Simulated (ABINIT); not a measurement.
Runs of ABINIT 10.8.3 (patched build) on TiAs. It takes space group P6_3/mmc (No. 194, hexagonal). The conventional cell has a = 3.680 Å, b = 3.680 Å, c = 6.024 Å, α = 90.00°, β = 90.00°, γ = 120.00°. As (site symmetry -6m2) is surrounded by 6 Ti at 2.60 Å. Around Ti (site symmetry -3m) lie 6 As at 2.60 Å. The cell is a database's computed one.

```tsv
task	level	potentials or basis	cell	k mesh	cutoff (eV)	cell freedom (optcell)	optimiser (ionmov)	cutoff smearing ecutsm (Ha)	force stop (Ha/bohr)	bands in the sums	gap on the mesh (eV)	pressure (GPa)	relaxed volume (Å³/atom)
relaxation of cell and atoms	LDA	PseudoDojo NC SR LDA v0.4.1 standard	relaxed	6 × 6 × 4	1143	2	2	0.5	2e-05	-	none	0.0	16.65
optical spectrum	LDA	PseudoDojo NC SR LDA v0.4.1 standard	as given	8 × 8 × 6, shifted	1088	-	-	-	-	35	-	-7.0	-
positron lifetime	LDA	JTH PAW LDA v2.0	as given	6 × 6 × 4	354	-	-	-	-	-	none	(a)	-
single point	LDA	PseudoDojo NC SR LDA v0.4 stringent	as given	6 × 6 × 4	1197	-	-	-	-	-	none	-16.6	-
single point	PBEsol	PseudoDojo NC SR PBEsol v0.4.1 standard	as given	6 × 6 × 4	1034	-	-	-	-	-	none	-4.8	-
relaxation of cell and atoms	PBEsol	PseudoDojo NC SR PBEsol v0.4.1 standard	relaxed	6 × 6 × 4	1143	2	2	0.5	2e-05	-	none	0.0	(b)
single point	LDA	PseudoDojo NC SR LDA v0.4.1 standard	as given	6 × 6 × 4	1088	-	-	-	-	-	none	-7.0	-
```

Alike in all rows: no spin polarisation; smearing fermi-dirac 0.05 eV.

Estimate the missing entries.

(a) -6.6; (b) 17.10.

Caveats: the intraband (Drude) term is left out (some runs); spectra need much finer meshes, so this one isn't converged (some runs); the PAW basis is incomplete for the positron (some runs); so large a pressure means that the cell lies far from this level's equilibrium, or that cutoff or potentials fall short (some runs).

A k mesh can miss the band edges, and the runs leave out spin-orbit coupling on As.

A gap of «none» marks a metal or a gap under the smearing width.

Not every run made on this cell is shown here.

Timing: 7 timed runs behind this (inputs of 4 atoms) needed 38 s to 14 min of wall time each (median 4 min), on 1 to 4 threads or MPI ranks of various Arm Neoverse and Intel Xeon processors. Of these: PBEsol single point, 1.7 min on 4 MPI ranks; LDA single point (2 runs), 93 s to 9.3 min each on 1 to 4 threads or MPI ranks; PBEsol cell relaxation, 7.7 min on 4 MPI ranks; LDA cell relaxation, 14 min on 4 MPI ranks. Launch command of the longest: `mpirun --bind-to none -np 4 abinit run.abi > log 2>&1`. The times give a sense of scale, and aren't a controlled comparison. The hosts were shared with other jobs.
